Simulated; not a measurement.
Coordination and ⁴⁹Ti quadrupole coupling in Ti₅Ge₃

Cell: a computed structure from the Materials Project (it need not be an observed phase).

Space group P6_3/mcm (No. 193); a = 7.5496, c = 5.1989 Å, γ = 120.00°.

```csv
site,Wyckoff,site symmetry,x,y,z
Ti1,6g,m2m,0.0000,0.7492,0.7500
Ti4,4d,3.2,0.3333,0.6667,0.5000
Ge,6g,m2m,0.6107,0.6107,0.7500
```

One atom of each set is listed.

The numbers come from a DFT calculation (PBE, plane waves and PAW (field gradients read without the response of the frozen cores, which leaves them typically 4 to 6 % off), scalar-relativistic, 420 eV cutoff, Γ-centred 5×5×7 k-points, Fermi–Dirac smearing 0.05 eV).

Q(⁴⁹Ti) = 247.0 mb.

**Question.** Order the Ti environments from the weakest to the strongest quadrupole coupling.
A. Ti4: 8 Ti at 2.60–3.16 Å, 6 Ge at 2.67 Å
B. Ti1: 5 Ge at 2.58–2.80 Å, 10 Ti at 3.16–3.28 Å

**Answer.** A (10.1 MHz, η = 0.00), B (21.5 MHz, η = 0.18).

An axis of threefold or higher order runs through Ti4, so V_zz lies along it and η is zero.

The run finds no gap above 0.1 eV (a metal, or nearly one), so the gradients can move by 10 % or more with the k-mesh.

Timing: the run behind this (16 atoms in its input) needed 38 s on one thread of Intel Xeon Platinum 8488C (Sapphire Rapids), with a peak memory of 0.88 GiB. The host was shared, so the time is rough. The program was a development build.
